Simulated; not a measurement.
CdS (Greenockite): the effect of functional

Crystal: CdS (Greenockite).

```
Cd S
1.0
     4.09391    0.00000    0.00000
    -2.04696    3.54543    0.00000
     0.00000    0.00000    6.64595
Cd S
2 2
Direct
  0.66667 0.33333 0.50000
  0.33333 0.66667 0.00000
  0.66667 0.33333 0.87500
  0.33333 0.66667 0.37500
```

The cell isn't the ideal one: volume scaled by 0.96.

Alike in all runs:

- Program: an electronic-structure code
- Task: single point
- Potentials or basis: all-electron LAPW, scalar-relativistic
- Basis error allowed: 0.002 eV/atom
- k mesh: 7 × 7 × 4
- Occupations: fermi-dirac, width 0.05 eV
- Spin: no spin polarisation

Problem. One run gave: gap on the mesh 1.15 eV; pressure 1.6 GPa; largest force 0.07 eV/Å. Which functional did it use?
A. LDA
B. r2SCAN
C. PBEsol

Solution. C.

```tsv
functional	cutoff	gap on the mesh (eV)	pressure (GPa)	largest force (eV/Å)
LDA	235 eV (chosen from the basis error)	1.00	-0.7	0.07
PBEsol	234 eV (chosen from the basis error)	1.15	1.6	0.07
r2SCAN	234 eV (chosen from the basis error)	1.76	3.5	0.08
```

Wall times with 4 atoms in the input: LDA single point, 16 s on 2 threads of Arm Neoverse V2; r2SCAN single point, 21 s on 2 threads of Arm Neoverse V2; PBEsol single point, 22 s on 2 threads of Arm Neoverse V1. This isn't a like-for-like benchmark. The hosts were shared, and the program was a development build.
